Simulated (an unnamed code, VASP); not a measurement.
Given: the input of a run of VASP 6.6.1 on CdI2.

File run.py:

```python
from ase.calculators.vasp import Vasp
from ase.dft.bandgap import bandgap
from ase.spacegroup import crystal

atoms = crystal(
    ['I', 'Cd'],
    basis=[[0.6666666667, 0.3333333333, 0.7508], [0.0, 0.0, 0.0]],
    spacegroup=164,
    setting=1,
    cellpar=[4.244, 4.244, 6.859, 90.0, 90.0, 120.0],
    primitive_cell=True,
)
calc = Vasp(
    directory='calc',
    xc='pbesol',
    pp='PBE',
    setups='recommended',
    pp_version='54',
    prec='Accurate',
    encut=520,
    ediff=1e-06,
    ismear=0,
    sigma=0.05,
    lreal=False,
    lasph=True,
    nelm=80,
    algo='Normal',
    isif=2,
    lwave=False,
    lcharg=True,
    lelf=True,
    lvhar=True,
    kpts=[7, 7, 4],
    gamma=True,
)
atoms.calc = calc

print('energy (eV):', atoms.get_potential_energy())
print('free energy (eV):', atoms.get_potential_energy(force_consistent=True))
print('forces (eV/A):')
print(atoms.get_forces())
print('stress (eV/A^3, Voigt):', atoms.get_stress())
print('Fermi level (eV):', calc.get_fermi_level())
gap, top, bottom = bandgap(calc)
print('band gap (eV):', gap, 'from (spin, k, band)', top, 'to', bottom)
```

Potentials or basis: VASP PAW PBE potentials, release 54 (I, Cd).

Run with:

```sh
$ python run.py
```

Task: Set up the same calculation for the unnamed code. Potentials there: unnamed-code PAW.

Result: As run (the cutoff follows the program's own potentials):

input.yaml

```yaml
crystal:
  lattice:
    - [4.244, 0.0, 0.0]
    - [-2.122, 3.6754118137, 0.0]
    - [0.0, 0.0, 6.859]
  atoms:
    - { symbol: I, position: [0.6666666667, 0.3333333333, 0.7508] }
    - { symbol: I, position: [0.3333333333, 0.6666666667, 0.2492] }
    - { symbol: Cd, position: [0.0, 0.0, 0.0] }
hamiltonian:
  xc: pbesol
  pseudopotentials: { kind: paw }
kpoints:
  mp_grid: { grid: [7, 7, 4] }
scf:
  occupations: { method: gaussian, width: 0.05 }
output:
  forces: true
  stress: true
  eigenvalues: true
```

Potentials or basis: unnamed-code PAW.

Run with:

```sh
$ dft run input.yaml --threads 2 --pin off --max-ram 5632MiB --backend cpu --events-out ev --progress --plain --runs-dir out
```

Both were run:

|  | VASP | unnamed code | unnamed code less VASP |
| --- | --- | --- | --- |
| gap on the k mesh at the Fermi level (eV) | 2.33 | 2.34 | +0.009 |
| least direct gap on the mesh (eV) | 2.50 | 2.51 | +0.017 |
| pressure (GPa) | -0.3 | -0.4 | -0.13 |
| largest component of the traceless stress (GPa) | 0.11 | 0.12 | +0.010 |
| rms of the force components (eV/Å) | 0.033 | 0.045 | +0.0119 |

Atom by atom the forces differ by 0.012 eV/Å (rms over components). The two sets of potentials don't hold the same shells in valence.

Caveats: spin-orbit coupling is left out, which moves the levels of the heavy elements; this functional lacks dispersion, which binds the layers, so the pressure and a relaxed spacing across them are unreliable; the PAW data sets were made with another functional, which shifts forces and pressure a little (VASP); an odd mesh through Γ misses points on the zone boundary, where band edges often lie (VASP); odd divisions of the mesh miss points on the zone boundary, where band edges often lie, so the gap on the mesh can be too wide (unnamed code); the PAW data sets come from PBE, with cores solved anew for the run's functional, which leaves a small shift of forces and pressure (unnamed code).

Time and hardware:

|  | VASP | unnamed code |
| --- | --- | --- |
| wall time | not given | 1.4 s |
| run on | 1 core | 2 threads |
| processor | Intel Xeon Platinum 8488C (Sapphire Rapids) | Intel Xeon 6975P-C (Granite Rapids) |
| launch command | `python run.py` | `dft run input.yaml --threads 2 --pin off --max-ram 5632MiB --backend cpu --events-out ev --progress --plain --runs-dir out` |

Each time is that of a single run on a shared host, so it is rough. A run may also have computed things that aren't shown. The unnamed code was a development build.
